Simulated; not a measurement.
Computed properties of Ba2HN

```yaml
crystal:
  lattice:
    - [2.01300, 1.16221, 6.83100]
    - [-2.01300, 1.16221, 6.83100]
    - [0.00000, -2.32441, 6.83100]
  atoms:
    - { symbol: Ba, position: [0.24004, 0.24004, 0.24004] }
    - { symbol: Ba, position: [0.75996, 0.75996, 0.75996] }
    - { symbol: H, position: [0.00000, 0.00000, 0.00000] }
    - { symbol: N, position: [0.50000, 0.50000, 0.50000] }
```

Atoms are numbered in the order listed.

Structure: COD 4030485, as refined from experiment and not relaxed.

No spin–orbit coupling, which matters for the heavy atoms here.

All numbers are computed: DFT, PBE, all-electron LAPW, scalar-relativistic; DFT, PBE, PAW with the program's default frozen-core files, scalar-relativistic; DFT, PBE, all-electron PAW with datasets made for the crystal, scalar-relativistic.

For LAPW: a Γ-centred 9×9×9 k mesh, Fermi–Dirac smearing of 0.01 eV, basis error target 1 meV/atom, no spin polarisation. PAW takes a cutoff of 420 eV at this cell. The crystal-made all-electron datasets (AE datasets) take a cutoff of 280 eV at this cell. The runs share mesh, smearing and spin set-up. Values come from LAPW unless marked.

No spin–orbit coupling: at heavy atoms the gradients can be off by tens of per cent for that reason.

- Band gap: 1.09 eV, indirect from the line T (0.5, 0.5, 0.5)–H2 (0.814, 0.186, 0.5) to F (0.5, 0, 0.5)
- Volume per atom: 23.97 Å³

Problem. Give the computed value. Löwdin charges (with 0.79 e of the cell spilling out of the atomic basis, so their sizes and signs hang on that basis).

Solution. Ba1 1.56, H3 -0.65, N4 -1.69 e.

Problem. Smallest direct gap on the path: what does the calculation give?

Solution. 1.38 eV.

Problem. Predict this quantity. Bader charges (from the PAW run).

Solution. Ba1 +1.25, H3 -0.75, N4 -1.76 e.

Problem. Give the computed value. Field gradients Vzz (crystal-made datasets).

Solution. Ba1 3.23 (η = 0.00), H3 0.03 (η = 0.00), N4 0.32 (η = 0.00) in 10²¹ V/m².

Problem. Give the computed value. Stress xx, yy, zz (compression positive).

Solution. 0.08, 0.08, 0.41 GPa.

Problem. Largest force: what does the calculation give?

Solution. 0.0026 Ry/bohr on Ba1.

Problem. Give the computed value. Pressure at this cell.

Solution. 0.19 GPa.

Cost: 3 timed runs behind this (inputs of 4 atoms) took 15 to 22 s of wall time each, on one thread (processor not recorded). The program was a development build.
